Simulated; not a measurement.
Input and command of a calculation (plane waves; scalar-relativistic PAW potentials unless the input names others):

```yaml
crystal:
  lattice:
    - [-4.3824988109, 4.3824988109, 0.0]
    - [-4.3824988109, 0.0, 4.3824988109]
    - [0.0, 4.3824988109, 4.3824988109]
  atoms:
    - { symbol: Al, position: [0.0048341087, 0.9787352433, 0.0021053087] }
    - { symbol: Al, position: [0.490143995, 0.9945169156, 0.983860431] }
    - { symbol: Al, position: [0.0306362575, 0.4819430218, 0.9863204355] }
    - { symbol: Al, position: [0.0124639616, 0.970358398, 0.5079219235] }
    - { symbol: Al, position: [0.5179729454, 0.4567741795, 0.0109345123] }
    - { symbol: Al, position: [0.505283408, 0.9584487048, 0.5084703632] }
    - { symbol: Al, position: [0.0094050645, 0.4728788043, 0.4963666315] }
    - { symbol: Al, position: [0.5231097679, 0.4875957723, 0.4739133714] }
    - { symbol: "N", position: [0.6518188417, 0.5993134963, 0.1132494907] }
    - { symbol: "N", position: [0.1425116294, 0.6050419591, 0.1209446958] }
    - { symbol: "N", position: [0.6349397879, 0.0924517865, 0.1291856741] }
    - { symbol: "N", position: [0.6330204419, 0.6010963918, 0.6213096993] }
    - { symbol: "N", position: [0.1300785192, 0.1113105842, 0.1246342495] }
    - { symbol: "N", position: [0.1390117953, 0.5939937433, 0.6113523766] }
    - { symbol: "N", position: [0.6352870699, 0.0949336003, 0.6286151303] }
    - { symbol: "N", position: [0.1346914381, 0.1065775929, 0.6364209833] }
basis:
  ecutwfc: 420
  ecutrho_ratio: 2
kpoints:
  mp_grid: { grid: [6, 6, 6] }
hamiltonian:
  xc: pbesol
scf:
  occupations: { method: fermi_dirac, width: 0.0388 }
  max_iter: 80
output:
  forces: true
  eigenvalues: true
  stress: true
```

```bash
dft run input.yaml --threads 4 --pin off --max-ram 5120MiB --backend cpu --events-out ev --progress --plain --runs-dir out
```

Abridged log:
```
Warning: basis.ecutrho_ratio = 2 (ecutrho = 840 eV) is below the records' recommended 1680 eV
settings of this run that can trade accuracy for cost: basis.ecutrho_ratio < 4. Do not mix this run's numbers with those of runs without the same settings; the input reference describes each key
Pseudopotentials: kind: paw
Pseudopotential: Al, paw, valence charge 3, recommended cutoff 420 eV (normal)
Pseudopotential: N, paw, valence charge 5, recommended cutoff 420 eV (normal)
Functional definition: PBEsol
Crystal: 16 atoms, lattice volume = 168.343 Å³
Basis set: ecut = 420 eV, 3287 PW (Γ), exchange–correlation on 72×72×72 points (8 copies of the dense FFT grid, shifted against one another)
Bands: 48, of which v1, the nominal top of the filled ones, is band 32 counted from 1 (31 counted from 0)
Symmetry: 1 space group operations
Space group: P1 (ITA 1), of the structure as read, at distance tolerance 5.5e-5 Å
k-points: 112 of 216 (time reversal used)
Initial density: superposition of atomic densities (neutral atoms: chi_scale 0, normalization atom), corrected by the library's trained network
Initial wavefunctions: pseudopotential atomic-orbital guess
Functional: x = pbesol(κ = 0.804, μ = 0.12345679), c = pbesol(β = 0.046)
SCF iter   1: F=—  HF=-7246.629436 eV  |F-HF|=—  |Δ(HF+E_count)|=         —  Δρ=9.99e-3  dr2=1.80e-1  ethr=1.77e-3  ⟨swp⟩=7.3  Hψ=27084  notcnv=0  defer=336
SCF iter   2: F=—  HF=-7246.577385 eV  |F-HF|=—  |Δ(HF+E_count)|=   5.21e-2  Δρ=1.54e-3  dr2=2.86e-3  ethr=2.82e-4  ⟨swp⟩=2.2  Hψ=9408  notcnv=0  defer=1019
SCF iter   3: F=—  HF=-7246.577020 eV  |F-HF|=—  |Δ(HF+E_count)|=   3.65e-4  Δρ=8.37e-4  dr2=8.86e-4  ethr=4.47e-6  ⟨swp⟩=1.0  Hψ=4353  notcnv=0  defer=128
automatic band count: iteration 3 solves 40 bands in place of 48: the levels show a gap, and the empty bands left out lie too high to hold charge; the band table lists the bands solved (type scf.n_extra_bands for more)
SCF iter   4: F=—  HF=-7246.576922 eV  |F-HF|=—  |Δ(HF+E_count)|=   9.78e-5  Δρ=9.24e-5  dr2=1.05e-5  ethr=1.38e-6  ⟨swp⟩=2.0  Hψ=7246  notcnv=0  defer=128
SCF iter   5: F=—  HF=-7246.577214 eV  |F-HF|=—  |Δ(HF+E_count)|=   2.92e-4  Δρ=5.80e-5  dr2=5.40e-6  ethr=1.64e-8  ⟨swp⟩=2.0  Hψ=7936  notcnv=0  defer=128
SCF iter   6: F=—  HF=-7246.577213 eV  |F-HF|=—  |Δ(HF+E_count)|=   1.10e-6  Δρ=1.57e-5  dr2=2.55e-7  ethr=8.43e-9  ⟨swp⟩=2.1  Hψ=7277  notcnv=0  defer=128
SCF iter   7: F=-7246.577213 eV  HF=-7246.577213 eV  |F-HF|=1.61e-9  |Δ(HF+E_count)|=   5.97e-8  Δρ=2.33e-6  dr2=6.62e-9  ethr=1.56e-10  ⟨swp⟩=5.7  Hψ=16231  notcnv=0
SCF 1 converged in 7 iterations: F = -7246.577213 eV  dr2 = 6.62e-9
SCF converged after 7 iterations
Free energy (F): -7246.577213 eV
Harris-Foulkes:  -7246.577213 eV  (|F-HF|=1.61e-9)
Internal energy: -7246.577213 eV  (E = F + TS)
E sigma→0 (E₀):  -7246.577213 eV
Fermi energy:    8.437697 eV
--- Forces (eV/Å), atoms counted from 1 ---
  atom   1  Al     0.03608969     0.55798977     0.38754330
  atom   2  Al     0.07127673     2.58952555    -0.40539285
  atom   3  Al     0.88662325    -0.89675197     0.17468459
  atom   4  Al    -0.03339300    -0.64239157     0.01106049
  atom   5  Al    -1.20292732    -0.70628923     0.38217008
  atom   6  Al    -1.72057388    -0.21839834     0.88753004
  atom   7  Al    -0.25268294    -0.23201254     0.26958612
  atom   8  Al     1.63599855     0.65533504     0.05548171
  atom   9  N     -0.22741955    -0.99298642    -0.01136264
  atom  10  N      0.12312980     0.15178202    -0.21316953
  atom  11  N      0.60737851    -0.29031422    -0.05391627
  atom  12  N      0.80884856     0.94075709    -0.48208373
  atom  13  N      0.72552217     0.14395902     0.16232421
  atom  14  N     -1.20748820     0.74419946     0.82500303
  atom  15  N     -1.01599989    -1.10293963    -0.62704843
  atom  16  N      0.76562263    -0.70143228    -1.36241660
--- Stress (GPa, compression-positive) ---
        0.065813       1.191890       0.616721
        1.191887       0.071452      -0.468272
        0.616719      -0.468273       0.796827
  P = ⅓ Tr σ = 0.3114 GPa (3.114 kbar)
settings of this run that can trade accuracy for cost: basis.ecutrho_ratio < 4. Do not mix this run's numbers with those of runs without the same settings; the input reference describes each key
```

One setting here is unusual or wrong in general: a density cutoff too low for products of the waves, which reach up to 4 times the waves' cutoff (basis.ecutrho_ratio: not typed → 2). For this cell it did little harm to the result: the run converged in 7 SCF iterations (reference: 7) with an energy at zero smearing 0.28 meV/atom below the reference's, pressure 0.31 GPa, largest force 2.622 eV/Å, gap on the mesh 2.98 eV. A reference run from the same start on usual settings converged with pressure 0.22 GPa, largest force 2.624 eV/Å, gap on the mesh 2.98 eV.

Timing: of two timed runs behind this (inputs of 16 atoms), the shorter needed 8.4 s of wall time and the longer 11 s, on 4 threads (processor not recorded). Among them: PBEsol single point, 11 s. The program was a development build.
